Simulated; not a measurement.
# K2Pb3C3O9F2: a single-point run

The task is a single point on K2Pb3C3O9F2 that gives the gradients at the nuclei.

Computed with an electronic-structure code (DFT, PBE, plane-wave PAW, default files, scalar-relativistic, unless a step's input says otherwise).

### Step 1. Starting point

Symmetry: P6_3/mmc, No. 194, hexagonal system. The conventional cell has a = 5.376 Å, b = 5.376 Å, c = 23.621 Å, α = 90.00°, β = 90.00°, γ = 120.00°. K (site symmetry 3m) is surrounded by 6 O at 2.76 to 2.91 Å and 3 F at 3.11 Å. Around Pb (site symmetry -6m2) lie 2 F at 2.46 Å and 6 O at 2.70 Å. Pb (site symmetry 3m) has 1 F at 2.31 Å as nearest neighbours. C (site symmetry 3m) is surrounded by 3 O at 1.30 Å. C (site symmetry -6m2) is surrounded by 3 O at 1.30 Å. Around O (site symmetry m) lie 1 C at 1.30 Å. Around O (site symmetry mm2) lie 1 C at 1.30 Å. F (site symmetry 3m) is surrounded by 2 Pb at 2.31 to 2.46 Å and 3 K at 3.11 Å.

Coordinates:

```cif
data_structure
_symmetry_space_group_name_H-M 'P 1'
_symmetry_Int_Tables_number 1
_cell_length_a 5.3761
_cell_length_b 5.3761
_cell_length_c 23.6209
_cell_angle_alpha 90.000
_cell_angle_beta 90.000
_cell_angle_gamma 120.000
_cell_volume 591.23
loop_
_atom_site_label
_atom_site_type_symbol
_atom_site_fract_x
_atom_site_fract_y
_atom_site_fract_z
_atom_site_occupancy
K1 K 0.33333 0.66667 0.84677 1
K2 K 0.66667 0.33333 0.15323 1
K3 K 0.66667 0.33333 0.34677 1
K4 K 0.33333 0.66667 0.65323 1
Pb1 Pb 0.66667 0.33333 0.75000 1
Pb2 Pb 0.33333 0.66667 0.25000 1
Pb3 Pb 0.66667 0.33333 0.95192 1
Pb4 Pb 0.33333 0.66667 0.04808 1
Pb5 Pb 0.33333 0.66667 0.45192 1
Pb6 Pb 0.66667 0.33333 0.54808 1
C1 C 0.00000 0.00000 0.93484 1
C2 C 0.00000 0.00000 0.06516 1
C3 C 0.00000 0.00000 0.43484 1
C4 C 0.00000 0.00000 0.56516 1
C5 C 0.00000 0.00000 0.75000 1
C6 C 0.00000 0.00000 0.25000 1
O1 O 0.72002 0.86001 0.93511 1
O2 O 0.13999 0.86001 0.93511 1
O3 O 0.13999 0.27998 0.93511 1
O4 O 0.27998 0.13999 0.06489 1
O5 O 0.86001 0.13999 0.06489 1
O6 O 0.86001 0.72002 0.06489 1
O7 O 0.27998 0.13999 0.43511 1
O8 O 0.86001 0.13999 0.43511 1
O9 O 0.86001 0.72002 0.43511 1
O10 O 0.72002 0.86001 0.56489 1
O11 O 0.13999 0.86001 0.56489 1
O12 O 0.13999 0.27998 0.56489 1
O13 O 0.72016 0.86008 0.75000 1
O14 O 0.13992 0.86008 0.75000 1
O15 O 0.13992 0.27984 0.75000 1
O16 O 0.27984 0.13992 0.25000 1
O17 O 0.86008 0.13992 0.25000 1
O18 O 0.86008 0.72016 0.25000 1
F1 F 0.66667 0.33333 0.85418 1
F2 F 0.33333 0.66667 0.14582 1
F3 F 0.33333 0.66667 0.35418 1
F4 F 0.66667 0.33333 0.64582 1
```

### Step 2. Running it

The input, input.yaml:

```yaml
crystal:
  lattice:
    - [5.3760885279, 0.0, 0.0]
    - [-2.6880442639, 4.6558292381, 0.0]
    - [0.0, 0.0, 23.620873]
  atoms:
    - { symbol: K, position: [0.3333333333, 0.6666666667, 0.846774] }
    - { symbol: K, position: [0.6666666667, 0.3333333333, 0.153226] }
    - { symbol: K, position: [0.6666666667, 0.3333333333, 0.346774] }
    - { symbol: K, position: [0.3333333333, 0.6666666667, 0.653226] }
    - { symbol: Pb, position: [0.6666666667, 0.3333333333, 0.75] }
    - { symbol: Pb, position: [0.3333333333, 0.6666666667, 0.25] }
    - { symbol: Pb, position: [0.6666666667, 0.3333333333, 0.951916] }
    - { symbol: Pb, position: [0.3333333333, 0.6666666667, 0.048084] }
    - { symbol: Pb, position: [0.3333333333, 0.6666666667, 0.451916] }
    - { symbol: Pb, position: [0.6666666667, 0.3333333333, 0.548084] }
    - { symbol: C, position: [0.0, 0.0, 0.934843] }
    - { symbol: C, position: [0.0, 0.0, 0.065157] }
    - { symbol: C, position: [0.0, 0.0, 0.434843] }
    - { symbol: C, position: [0.0, 0.0, 0.565157] }
    - { symbol: C, position: [0.0, 0.0, 0.75] }
    - { symbol: C, position: [0.0, 0.0, 0.25] }
    - { symbol: O, position: [0.72001899, 0.860009495, 0.935111] }
    - { symbol: O, position: [0.139990505, 0.860009495, 0.935111] }
    - { symbol: O, position: [0.139990505, 0.27998101, 0.935111] }
    - { symbol: O, position: [0.27998101, 0.139990505, 0.064889] }
    - { symbol: O, position: [0.860009495, 0.139990505, 0.064889] }
    - { symbol: O, position: [0.860009495, 0.72001899, 0.064889] }
    - { symbol: O, position: [0.27998101, 0.139990505, 0.435111] }
    - { symbol: O, position: [0.860009495, 0.139990505, 0.435111] }
    - { symbol: O, position: [0.860009495, 0.72001899, 0.435111] }
    - { symbol: O, position: [0.72001899, 0.860009495, 0.564889] }
    - { symbol: O, position: [0.139990505, 0.860009495, 0.564889] }
    - { symbol: O, position: [0.139990505, 0.27998101, 0.564889] }
    - { symbol: O, position: [0.72015599, 0.860077995, 0.75] }
    - { symbol: O, position: [0.139922005, 0.860077995, 0.75] }
    - { symbol: O, position: [0.139922005, 0.27984401, 0.75] }
    - { symbol: O, position: [0.27984401, 0.139922005, 0.25] }
    - { symbol: O, position: [0.860077995, 0.139922005, 0.25] }
    - { symbol: O, position: [0.860077995, 0.72015599, 0.25] }
    - { symbol: F, position: [0.6666666667, 0.3333333333, 0.854182] }
    - { symbol: F, position: [0.3333333333, 0.6666666667, 0.145818] }
    - { symbol: F, position: [0.3333333333, 0.6666666667, 0.354182] }
    - { symbol: F, position: [0.6666666667, 0.3333333333, 0.645818] }
kpoints:
  mp_grid: { grid: [1, 1, 1] }
scf:
  occupations: { method: fermi_dirac, width: 0.02 }
  max_iter: 100
hamiltonian:
  xc: pbe
  pseudopotentials: { kind: paw }
output:
  forces: true
  stress: true
  populations: true
  efg:
    quadrupole_moments_barn: { K: 0.0603, O: -0.02558 }
    contact_densities: true
```

The run is started by

```
dft run input.yaml --threads 1 --pin off --max-ram 3072MiB --backend cpu --events-out ev --progress --plain --runs-dir out
```

Standard output, cut to the lines that bear on the results:

```text
Warning: RAYON_NUM_THREADS=1 ignored (pool sized by the plan → 1); use --threads N
Pb: output.efg is read without spin–orbit coupling, which moves field gradients at and beside such atoms by some per cent and up to a factor of two; PAW files take it under magnetization.noncollinear and magnetization.spin_orbit
[...]
Pseudopotentials: kind: paw
Pseudopotential: K, paw, valence charge 9, recommended cutoff 420 eV (normal), K.paw
Pseudopotential: Pb, paw, valence charge 14, recommended cutoff 420 eV (normal), Pb.paw
Pseudopotential: C, paw, valence charge 4, recommended cutoff 420 eV (normal), C.paw
Pseudopotential: O, paw, valence charge 6, recommended cutoff 420 eV (normal), O.paw
Pseudopotential: F, paw, valence charge 7, recommended cutoff 420 eV (normal), F.paw
Functional definition: PBE
[...]
Crystal: 38 atoms, lattice volume = 591.234 Å³
Basis set: ecut = 420 eV, 11461 PW (Γ), exchange–correlation on 72×72×320 points (8 copies of the dense FFT grid, shifted against one another)
Bands: 178, of which v1, the nominal top of the filled ones, is band 140 counted from 1 (139 counted from 0)
Symmetry: 24 space group operations
Space group: P63/mmc (ITA 194), of the structure as read, at distance tolerance 8.4e-5 Å
k-points: 1
[...]
SCF iter   1: F=—  HF=-92555.425842 eV  |F-HF|=—  |Δ(HF+E_count)|=         —  Δρ=9.73e-3  dr2=3.03e-1  ethr=1.77e-3  ⟨swp⟩=6.0  Hψ=704  notcnv=0  defer=20
[...]
            electrostatic potential = -621.253845 V   contact ρ = 2157.990537 e/Å³
[...]
            electrostatic potential = -621.253845 V   contact ρ = 2157.990537 e/Å³
[...]
            electrostatic potential = -621.253845 V   contact ρ = 2157.990537 e/Å³
[...]
            electrostatic potential = -738.302924 V   contact ρ = 3128.241674 e/Å³
[...]
            electrostatic potential = -738.302924 V   contact ρ = 3128.241674 e/Å³
[...]
            electrostatic potential = -738.302924 V   contact ρ = 3128.241674 e/Å³
[...]
            electrostatic potential = -738.302924 V   contact ρ = 3128.241674 e/Å³
--- Band table (eV) ---
[...]
--- Löwdin populations: 38 sites ---
  site symbol       q [e]
     0      K      8.2888
     1      K      8.2888
     2      K      8.2888
     3      K      8.2888
     4     Pb     12.8152
     5     Pb     12.8152
     6     Pb     12.8585
     7     Pb     12.8585
     8     Pb     12.8585
     9     Pb     12.8585
    10      C      3.3024
    11      C      3.3024
    12      C      3.3024
    13      C      3.3024
    14      C      3.2905
    15      C      3.2905
    16      O      6.5470
    17      O      6.5470
    18      O      6.5470
    19      O      6.5470
    20      O      6.5470
    21      O      6.5470
    22      O      6.5470
    23      O      6.5470
    24      O      6.5470
    25      O      6.5470
    26      O      6.5470
    27      O      6.5470
    28      O      6.5523
    29      O      6.5523
    30      O      6.5523
    31      O      6.5523
    32      O      6.5523
    33      O      6.5523
    34      F      7.5887
    35      F      7.5887
    36      F      7.5887
    37      F      7.5887
  spilling = 0.006278 (of n_electrons = 280.000000)
```

Wall time 16 s (1 thread of Arm Neoverse V1, shared host); peak memory 0.77 GiB.

### Step 3. Can this be trusted?

The run converged and reported no error, with warnings (gradients without spin orbit). Convergence says nothing about whether the input makes sense.

The suspect setting: kpoints.mp_grid.grid is [1, 1, 1]. Band dispersion is ignored when only one k-point is used.

Run again and compare: set kpoints.mp_grid.grid to [5, 5, 1].

### Step 4. A check with that setting changed

Other changes include scf.max_iter, output requests.

input.yaml, as its differences from that of step 2:

```diff
@@ -45,6 +45,5 @@
 kpoints:
-  mp_grid: { grid: [1, 1, 1] }
+  mp_grid: { grid: [5, 5, 1] }
 scf:
   occupations: { method: fermi_dirac, width: 0.02 }
-  max_iter: 100
 hamiltonian:
@@ -59 +58,5 @@
     contact_densities: true
+  write_density: true
+  write_potential: true
+  elf: true
+  volumetric_format: npy
```

The run is started by

```
dft run input.yaml --threads 1 --pin off --max-ram 3072MiB --backend cpu --events-out ev --progress --plain --runs-dir out
```

The main lines of its log:

```text
[...]
Basis set: ecut = 420 eV, 11461 PW (Γ), exchange–correlation on 72×72×320 points (8 copies of the dense FFT grid, shifted against one another)
[...]
k-points: 5 of 25
[...]
SCF iter   1: F=—  HF=-92551.717553 eV  |F-HF|=—  |Δ(HF+E_count)|=         —  Δρ=2.34e-3  dr2=2.41e-2  ethr=1.77e-3  ⟨swp⟩=6.6  Hψ=3679  notcnv=0  defer=55
preconditioner: auto → Resta (q_TF=auto, 2.409 Å⁻¹)  ε∞=3.4  [insulator: Δε(μ)=3.343 eV  Ē_g=16.176 eV  σ=0.020 eV  W_gap=1.00  n_scr=138 (ndim 8)  ℏωp=25.2 eV  f_vac=0.100  D(μ)=0.00/eV (n_scr^D=0)  ε∞_Penn≈3.4]
SCF iter   2: F=—  HF=-92551.726658 eV  |F-HF|=—  |Δ(HF+E_count)|=   9.10e-3  Δρ=1.04e-3  dr2=4.01e-3  ethr=8.60e-6  ⟨swp⟩=2.6  Hψ=1887  notcnv=0  defer=158
[...]
SCF iter   7: F=—  HF=-92551.729888 eV  |F-HF|=—  |Δ(HF+E_count)|=   3.18e-6  Δρ=6.59e-6  dr2=3.12e-7  ethr=1.89e-9  ⟨swp⟩=2.0  Hψ=1396  notcnv=0  defer=158
SCF iter   8: F=-92551.729888 eV  HF=-92551.729888 eV  |F-HF|=3.84e-8  |Δ(HF+E_count)|=   2.88e-7  Δρ=2.40e-6  dr2=3.67e-8  ethr=3.57e-11  ⟨swp⟩=19.8  Hψ=8070  notcnv=0
[...]
SCF converged after 8 iterations
Free energy (F): -92551.729888 eV
[...]
E sigma→0 (E₀):  -92551.729888 eV
Fermi energy:    6.355136 eV
[...]
  P = ⅓ Tr σ = -0.5283 GPa (-5.283 kbar)
[...]
```

Wall time 72 s (1 thread of Arm Neoverse V1, shared host); peak memory 1.2 GiB.

Site by site (atoms counted from 1):

| site | atoms | first shell | V_zz (10²¹ V/m²) | η | C_Q (MHz) |
| --- | --- | --- | --- | --- | --- |
| K | 1, 2, 3, 4 | 6 O at 2.76–2.91 Å, 3 F at 3.11 Å | -1.93 | 0.00 | -2.81 (³⁹K) |
| Pb5 | 5, 6 | 2 F at 2.46 Å, 6 O at 2.70 Å | 8.55 | 0.00 | – |
| Pb7 | 7, 8, 9, 10 | 1 F at 2.31 Å, 6 O at 2.73 Å | -1.12 | 0.00 | – |
| C11 | 11, 12, 13, 14 | 3 O at 1.30 Å | 2.48 | 0.00 | – |
| C15 | 15, 16 | 3 O at 1.30 Å | 2.61 | 0.00 | – |
| O17 | 17, 18, 19, 20, … | 1 C at 1.30 Å; also 3 Pb at 2.73–3.22 Å, 1 K at 2.76 Å | 10.82 | 0.63 | -6.69 (¹⁷O) |
| O29 | 29, 30, 31, 32, … | 1 C at 1.30 Å; also 2 Pb at 2.70 Å, 2 K at 2.91 Å | 10.83 | 0.64 | -6.70 (¹⁷O) |
| F | 35, 36, 37, 38 | 2 Pb at 2.31–2.46 Å, angle 180°; also 3 K at 3.11 Å | 8.05 | 0.00 | – |

Conventions: |V_zz| ≥ |V_yy| ≥ |V_xx|, η = (V_xx − V_yy)/V_zz, C_Q = eQV_zz/h. Quadrupole moments are those of Pyykkö's year-2017 table. A dash under C_Q marks elements without a common quadrupolar isotope.

| run | ending | energy change | pressure (GPa) | gap (eV) | force (eV/Å) | cycles | time |
| --- | --- | --- | --- | --- | --- | --- | --- |
| first try | converged | -96.5 meV/atom | -2.4 | 3.29 | 1.58 | 9 | 16 s |
| second try | converged | 0 | -0.5 | 3.31 | 0.35 | 8 | 72 s |

### Step 5. Outcome

```
                           quantity                     value
                          first try   converged, 9 SCF cycles
                 fault in the input               one k-point
                         second try   converged, 8 SCF cycles
energy (zero set by the potentials)            -92551.7299 eV
                           pressure                 -0.53 GPa
                    gap on the mesh                   3.31 eV
                      largest force                0.354 eV/Å
               largest V_zz in size  10.83 × 10²¹ V/m² at O29
```

**Reading.** Both runs converge, but the first lies -96.5 meV/atom from the second; on mending, the pressure goes from -2.4 to -0.5 GPa, the largest force goes from 1.58 to 0.35 eV/Å. The second, on usual settings, is the one to trust of the two, though its own convergence isn't tested here. The largest force in the second run is 0.354 eV/Å, so the atoms are not at their relaxed places.

The gaps are Kohn-Sham values of a semilocal functional, not quasiparticle or optical gaps. Such gaps usually fall short of the measured ones; spin-orbit coupling, left out here, narrows gaps with Pb, so the two errors partly cancel.
